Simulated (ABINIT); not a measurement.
Crystal: BaPbO3.

```
Pb Ba O
1.0
     4.36222    0.00000    0.00000
     0.00000    4.36222    0.00000
     0.00000    0.00000    4.36222
Pb Ba O
1 1 3
Direct
  0.00000 0.00000 0.00000
  0.50000 0.50000 0.50000
  0.50000 0.00000 0.00000
  0.00000 0.00000 0.50000
  0.00000 0.50000 0.00000
```

The cell comes from a database or a generator and needn't be the stable form of this composition.

```yaml
Program: ABINIT 10.8.3 (patched build)
Task: single point
Functional: PBE
Potentials_or_basis: JTH PAW PBE v2.0
Cutoff: 626 eV
k_mesh: 6 × 6 × 6
Occupations: fermi-dirac, width 0.05 eV
Spin: no spin polarisation
```

On this cell: pressure -0.3 GPa; largest force zero by symmetry; band gap on the k mesh none (metal or under the smearing width).

The same run follows on a disturbed copy (atoms moved at random, drawn with an rms of 0.05 Å):

```xyz
5
Lattice="4.3622 0.0000 0.0000 0.0000 4.3622 0.0000 0.0000 0.0000 4.3622" Properties=species:S:1:pos:R:3 pbc="T T T"
Pb    0.0088    0.0169   -0.0146
Ba    2.2392    2.2213    2.1817
O     2.1520   -0.0085   -0.0396
O     0.0426   -0.0019    2.1691
O     0.0053    2.1441    0.0097
```

Problem. What changes?

Solution. The energy (extrapolated to zero smearing) moves by +7.4 meV/atom; pressure 0.0 GPa; largest force 0.755 eV/Å; band gap on the k mesh none (metal or under the smearing width).

Forces on the atoms (eV/Å):
```
Pb  -0.307 -0.534  0.065
Ba  -0.126 -0.052 -0.027
O    0.641 -0.080  0.007
O   -0.111 -0.082 -0.030
O   -0.097  0.749 -0.016
```

Stress tensor (GPa, compression positive):
```
-0.06 -0.01  0.01
-0.01  0.23  0.04
 0.01  0.04 -0.19
```

Caveats: this set's barium file shifts pressures by 1.5 GPa and gaps by 0.1 eV against other sets.

Run times: of two timed runs behind this (PBE single point; inputs of 5 atoms), the shorter needed 1.7 min of wall time and the longer 7.3 min, on one thread of Arm Neoverse V2. Launch command: `abinit run.abi > log 2>&1`. The hosts were shared with other jobs, which can slow a run.
